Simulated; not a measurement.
The system is Cu3N.

```
Cu N
1.0
     3.80700    0.00000    0.00000
     0.00000    3.80700    0.00000
     0.00000    0.00000    3.80700
Cu N
3 1
Cartesian
  0.0000 0.0000 1.9035
  0.0000 1.9035 0.0000
  1.9035 0.0000 0.0000
  0.0000 0.0000 0.0000
```

* Program: an electronic-structure code
* Task: relaxation of cell and atoms
* Functional: HSEsol
* Potentials or basis: built-in PAW
* Cutoff: 420 eV (not typed: the program's choice for these potentials)
* k mesh: 4 × 4 × 4
* Occupations: fermi-dirac, width 0.05 eV
* Spin: no spin polarisation

At the start: volume 13.79 Å³/atom.

Problem. Where does the relaxation end?

Solution. It ends after 5 steps and the volume is 13.49 Å³/atom (-2.2 %); space group Pm-3m (No. 221, to 0.05 Å).

Step by step:
```
step  energy change (eV)  largest force (eV/Å)  volume (Å³)
   1              0.0000                0.0000        55.18
   2             -0.0083                0.0000        54.65
   3             -0.0132                0.0000        53.94
   4             -0.0131                0.0000        53.97
   5             -0.0112                0.0000        53.97
```

Final structure:
```
Cu N
1.0
     3.77914    0.00000    0.00000
     0.00000    3.77914    0.00000
     0.00000    0.00000    3.77914
Cu N
3 1
Direct
  0.00000 0.00000 0.50000
  0.00000 0.50000 0.00000
  0.50000 0.00000 0.00000
  0.00000 0.00000 0.00000
```

Caveat: the plane-wave basis is chosen anew once the cell has moved, so the energies of steps on either side of that aren't comparable; the pressure holds a Pulay correction of +0.3 GPa for the finite cutoff; the PAW data sets come from PBE, with cores solved anew for the run's functional, which leaves a small shift of forces and pressure.

The HSEsol cell relaxation behind this (4 atoms in its input) needed 67 s on 2 threads of AMD EPYC 7B13 (Zen 3), with a peak memory of 0.95 GiB. Command: `dft run input.yaml --threads 2 --pin off --max-ram 5632MiB --backend cpu --events-out ev --progress --plain --runs-dir out`. The host was shared with other jobs. The program was a development build.
